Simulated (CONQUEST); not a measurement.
## Cu2S under changes of volume

One of the cells (13.980 Å³/atom); the others are scaled copies at fixed shape and fractional positions:

```
Cu S
1.0
     4.24894    0.00000    0.00000
     0.00000    5.36506    0.00000
     0.00000    0.00000    7.35938
Cu S
8 4
Direct
  0.00000 0.25000 0.00000
  0.50000 0.25000 0.50000
  0.00000 0.25000 0.33333
  0.50000 0.25000 0.83333
  0.00000 0.75000 0.66667
  0.50000 0.75000 0.16667
  0.00000 0.75000 0.00000
  0.50000 0.75000 0.50000
  0.00000 0.25000 0.66667
  0.50000 0.25000 0.16667
  0.00000 0.75000 0.33333
  0.50000 0.75000 0.83333
```

The cell comes from a database or a generator and needn't be the stable form of this composition.

| Quantity | Value |
| --- | --- |
| Program | CONQUEST 1.3 |
| Functional | PBEsol |
| Potentials or basis | PseudoDojo NC PBEsol, DZP, grid of 48 × 60 × 80 points |
| k mesh | 5 × 4 × 3 |
| Occupations | fermi-dirac, width 0.05 eV |
| Spin | no spin polarisation |

| volume (Å³/atom) | energy over the lowest point (meV/atom) | pressure (GPa) | largest force (eV/Å) |
| --- | --- | --- | --- |
| 13.141 | 4.73 | 3.9 | 0.012 |
| 13.421 | ? | ? | ? |
| 13.701 | 0.00 | -1.2 | 0.024 |
| 13.980 | 4.03 | -3.4 | 0.008 |
| 14.260 | 11.53 | -5.2 | 0.010 |
| 14.539 | 22.05 | -7.0 | 0.027 |
| 14.819 | 35.45 | -8.3 | 0.008 |

Q: What does the run at 13.421 Å³/atom give?

A: Energy over the lowest point 0.11 meV/atom; pressure 1.4 GPa; largest force 0.008 eV/Å.

Worked out: A Birch-Murnaghan fit of order 3 (a polynomial in V^(-2/3)) to the other rows has its minimum at 13.56 Å³/atom with B0 = V·E''(V) = 119 GPa and B' = 5.3 at fixed shape and positions, which overstates the stiffness. It gives 0.08 meV/atom at 13.421 Å³/atom, against the run's 0.11, and -dE/dV = 1.3 GPa, against 1.4.

Energies are extrapolated to zero smearing.

Caveats: the basis of atomic orbitals isn't converged, which shifts pressures, moduli and gaps; the run has no spin polarisation.

Cost: 7 timed runs behind this (PBEsol equation of state) took 2.7 to 3.1 min of wall time each (median 2.8 min), on one thread of Intel Xeon Platinum 8488C (Sapphire Rapids). Launch command: `OMP_NUM_THREADS=1 Conquest`. The hosts were shared with other jobs, which can slow a run.
